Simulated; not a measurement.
# Choice of functional: Bi

```xyz
2
Lattice="4.5390 0.0000 0.0000 -2.2695 3.9309 0.0000 0.0000 0.0000 11.8290" Properties=species:S:1:pos:R:3 pbc="T T T"
Bi    0.0000    2.6206    2.9573
Bi    2.2695    1.3103    8.8718
```

Atom numbers follow the list: Bi1, Bi2.

The geometry is COD entry 9011614, unchecked; take it as a test cell.

No spin–orbit coupling, which matters for the heavy atoms here.

One fixed cell is solved with several functionals by LAPW (all electrons), scalar-relativistically. A positive pressure means that the functional wants a larger cell.

Sampling and basis: a Γ-centred 9×9×3 k mesh, Fermi–Dirac smearing of 0.03 eV, basis error target 0.5 meV/atom, no spin polarisation.

```json
{"setting": "PBE", "P (GPa)": "?", "lowest level at Γ above −25 eV, from the valence-band top or, without a gap, the Fermi level (eV)": "-22.82"}
{"setting": "LDA", "P (GPa)": "-3.68", "lowest level at Γ above −25 eV, from the valence-band top or, without a gap, the Fermi level (eV)": "-22.72"}
{"setting": "PBEsol", "P (GPa)": "-3.54", "lowest level at Γ above −25 eV, from the valence-band top or, without a gap, the Fermi level (eV)": "-22.79"}
{"setting": "r²SCAN", "P (GPa)": "-3.53", "lowest level at Γ above −25 eV, from the valence-band top or, without a gap, the Fermi level (eV)": "?"}
```

Task: Fill in "lowest level at Γ above −25 eV, from the valence-band top or, without a gap, the Fermi level (eV)" for the row "r²SCAN".

Result: -23.52.

Task: Give the missing entry: row "PBE", column "P (GPa)".

Result: -3.27.

Cost: 4 timed runs behind this (inputs of 2 atoms) took 2.9 to 6.2 s of wall time each, on one thread (processor not recorded). Launch command of the longest: `dft run input.yaml --threads 1 --pin off --max-ram 2048MiB --backend cpu --events-out ev --progress --plain --runs-dir out`. The program was a development build.
